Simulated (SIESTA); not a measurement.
TaSe2, 3 atoms in the cell. It takes space group P-3m1 (No. 164, trigonal). The conventional cell has a = 3.510 Å, b = 3.510 Å, c = 6.600 Å, α = 90.00°, β = 90.00°, γ = 120.00°. Ta (site symmetry -3m) is surrounded by 6 Se at 2.60 Å. Around Se (site symmetry 3m) lie 3 Ta at 2.60 Å. The cell is a database's computed one.

```yaml
Program: SIESTA 5.4.2
Task: band structure
Functional: LDA
Potentials_or_basis: PseudoDojo 0.4 standard (LDA files)
Basis: DZP (energy shift 0.003 Ry; two zetas on semicore shells)
Grid_cutoff: 800 Ry
Energy_shift: 0.003 Ry
k_mesh: 9 × 9 × 4
Occupations: fermi-dirac, width 0.05 eV
Spin: no spin polarisation
```

Potentials or basis: PseudoDojo 0.4 standard (LDA files), DZP (energy shift 0.003 Ry; two zetas on semicore shells).

Command:

```console
$ siesta < TaSe2.fdf > TaSe2.out 2>&1
```

Hardware: 1 thread of Intel(R) Xeon(R) Processor @ 2.50GHz (Skylake/Cascade Lake), on a shared host.

Task: How long does it take, and how much memory?

Result: It took 2.6 min on 1 thread of Intel(R) Xeon(R) Processor @ 2.50GHz (Skylake/Cascade Lake), with other jobs on the host, peak memory 0.39 GiB. Counts: scf iterations 11, k points 167, bands 69.
